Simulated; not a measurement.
Input of a run:

The input input.yaml:

```yaml
crystal:
  lattice:
    - [-1.62547, 1.62547, 2.4737]
    - [1.62547, -1.62547, 2.4737]
    - [1.62547, 1.62547, -2.4737]
  atoms:
    - { symbol: In, position: [0.0, 0.0, 0.0] }
hamiltonian:
  xc: pbesol
  pseudopotentials: { kind: paw }
kpoints:
  mp_grid: { grid: [11, 11, 11] }
scf:
  occupations: { method: fermi_dirac, width: 0.05 }
output:
  forces: true
  stress: true
  eigenvalues: true
relax:
  f_tol: 0.01
  max_steps: 40
  cell: { stress_tol: 0.05, p_target: 10.0 }
```

Potentials or basis: built-in PAW.

The run is started by

```bash
$ dft run input.yaml --threads 2 --pin off --max-ram 5632MiB --backend cpu --events-out ev --progress --plain --runs-dir out
```

Q: Estimate the relaxed cell.

A: a = 3.168 Å, b = 3.168 Å, c = 3.168 Å, α = 121.47°, β = 121.47°, γ = 87.48°.

Q: Predict the relaxed volume.

A: 21.97 Å³/atom.

Q: Predict the band gap on the k mesh.

A: None (metal or under the smearing width).

Q: Predict the space group after relaxing (to 0.05 Å).

A: I4/mmm (No. 139).

Final structure:
```
CELL_PARAMETERS angstrom
-1.54884 1.54884 2.28908
1.54884 -1.54884 2.28908
1.54884 1.54884 -2.28908
ATOMIC_POSITIONS crystal
In 0.00000 0.00000 0.00000
```

Caveat: the volume moved by over 15 %; the PAW data sets come from PBE, with cores solved anew for the run's functional, which leaves a small shift of forces and pressure.

The PBEsol cell relaxation behind this took 5.5 s on 2 threads of Intel Xeon 6975P-C (Granite Rapids), with a peak memory of 0.41 GiB. The host was shared with other jobs. The program was a development build.
